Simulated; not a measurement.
Free-standing chains of the atoms of TaC, named by their start (strip: triangular double chain, ladder: square double chain); atoms and period are relaxed, and energies count from relaxed bulk TaC (Fm-3m, 11.20 Å³/atom, gap on the mesh 0.00 eV).

All numbers below come from an electronic-structure code, DFT PBE, scalar-relativistic, plane waves, PAW.

Cutoff 420 eV, Gaussian smearing of 0.05 eV, energies at zero smearing, symmetry of each start kept, collinear spin where a moment is listed.

| start | atoms | k mesh | excess energy (eV per host atom) | period (Å) | highest filled level or Fermi level under vacuum (eV) | size of the moment (μB per cell) |
| --- | --- | --- | --- | --- | --- | --- |
| linear chain | 2 | 1×1×16 | 4.296 | 3.916 | 4.74 | 1.63 |
| dimerised chain | 2 | 1×1×16 | 4.296 | 3.916 | 4.74 | 1.63 |
| zigzag chain | 2 | 1×1×18 | 3.464 | 3.199 | 4.54 | 0.54 |
| ladder chain | 4 | 1×1×16 | 2.394 | 4.209 | - | 0.23 |
| strip chain* | 2 | 1×1×30 | 3.464 | 3.192 | 4.57 | 0.57 |

Zero in every row: gap on the mesh (eV).

* ends far from its start.

Spin-orbit coupling is left out, which matters for the bands of heavy elements.

Each run keeps its start's symmetry and one magnetic start, so lower states can exist. Rows stand on unlike meshes and boxes, so starts that end alike can differ by a few hundredths of an eV per atom.

Cost: 5 runs of about 13 core-minutes in all, on Intel Xeon Platinum 8488C (Sapphire Rapids) (shared hosts).